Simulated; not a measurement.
Input for the program (plane-wave DFT, PAW):

```yaml
crystal:
  lattice:
    - [3.5273814413, -0.00809199, 0.0085069639]
    - [-0.00809199, 3.6045665768, -0.0050834296]
    - [0.0085069639, -0.0050834296, 3.4742302077]
  atoms:
    - { symbol: "Y", position: [-0.0054943222, 0.0033631035, -0.0161099309] }
    - { symbol: Cu, position: [0.5054943222, 0.4966368965, 0.5161099309] }
basis:
  ecutwfc: 420
kpoints:
  mp_grid: { grid: [10, 10, 10] }
hamiltonian:
  xc: pbe
scf:
  occupations: { method: gaussian, width: 0.1 }
output:
  forces: true
  stress: true
  eigenvalues: true
```

It can be run as
```bash
dft run input.yaml --threads 1 --pin off --backend cpu --events-out ev --progress --plain --runs-dir out  # memory cap (--max-ram) not shown
```

All numbers below come from DFT PBE, scalar-relativistic, plane waves, PAW.

Abridged output (final results; tables in files aren't shown):

```
SCF 1 converged in 6 iterations: F = -10474.312411 eV  dr2 = 1.41e-8
SCF converged after 6 iterations
Free energy (F): -10474.312411 eV
Harris-Foulkes:  -10474.312411 eV  (|F-HF|=2.46e-9)
Internal energy: -10474.307571 eV  (E = F + TS)
E sigma→0 (E₀):  -10474.309991 eV
Entropy (-TS):   -0.004840 eV (-2.420 meV/atom)
Fermi energy:    11.470178 eV
--- Per-component energies (eV) ---
  E_band       = -560.955878
  E_kinetic    = 603.492901
  E_local      = -5814.753937  (includes V_loc(G=0)·N_el)
  E_nonlocal   = 437.273381
  E_hartree    = 2514.711973
  E_xc         = -262.216731
  E_vxc        = -313.655015  (∫ρ·V_xc dr)
  E_paw        = -4486.826677  (= ΣΔE_a)
  E_vpaw       = -502.741706  (= ΣTr[D̂ρ^β])
  E_aug_tail   = 0.000272  (compensation charges beyond the density's cutoff)
  E_ewald      = -3465.988753
  E_smearing   = -0.004840  (= −TS)
--- Forces (eV/Å), atoms counted from 1 ---
  atom   1  Y      0.07874660    -0.04777632     0.24202395
  atom   2  Cu    -0.07874323     0.04777587    -0.24200526
--- Stress (GPa, compression-positive) ---
       -2.496358       0.133916      -0.020814
        0.133916      -4.016738       0.011394
       -0.020814       0.011394      -1.329114
  P = ⅓ Tr σ = -2.6141 GPa (-26.141 kbar)
--- Band table (eV; the first three rows and the last of 504) ---
  k-point 0: bands = ["-101.1810", "-58.5531", "-58.5436", "-58.5354", "-31.3418", "-11.1923", "-11.1682", "-11.1510", "5.2105", "8.0956", "8.1413", "8.7383", "8.7705", "8.8026", "11.8907", "12.0104", "15.8612", "15.9167", "16.0195"]
  k-point 1: bands = ["-101.1810", "-58.5531", "-58.5435", "-58.5355", "-31.3387", "-11.1928", "-11.1886", "-11.1647", "5.3702", "8.1291", "8.1862", "8.7457", "8.7626", "8.7941", "11.9208", "12.0117", "15.1755", "15.3835", "15.8641"]
  k-point 2: bands = ["-101.1810", "-58.5531", "-58.5435", "-58.5357", "-31.3305", "-11.3005", "-11.1790", "-11.1553", "5.8301", "8.2175", "8.2996", "8.7421", "8.7655", "8.7726", "11.8401", "12.0054", "14.2663", "14.5110", "15.8666"]
  k-point 503: bands = ["-101.1809", "-58.5535", "-58.5442", "-58.5362", "-31.2631", "-11.4785", "-11.4386", "-11.3925", "8.5229", "8.5320", "8.5382", "9.0152", "9.0585", "9.9339", "10.0132", "10.0594", "12.9372", "17.1377", "17.3705"]
```

Self-consistency was reached.

The PBE single point behind this (2 atoms in its input) took 33 s of wall time on one thread (processor not recorded). The program was a development build.
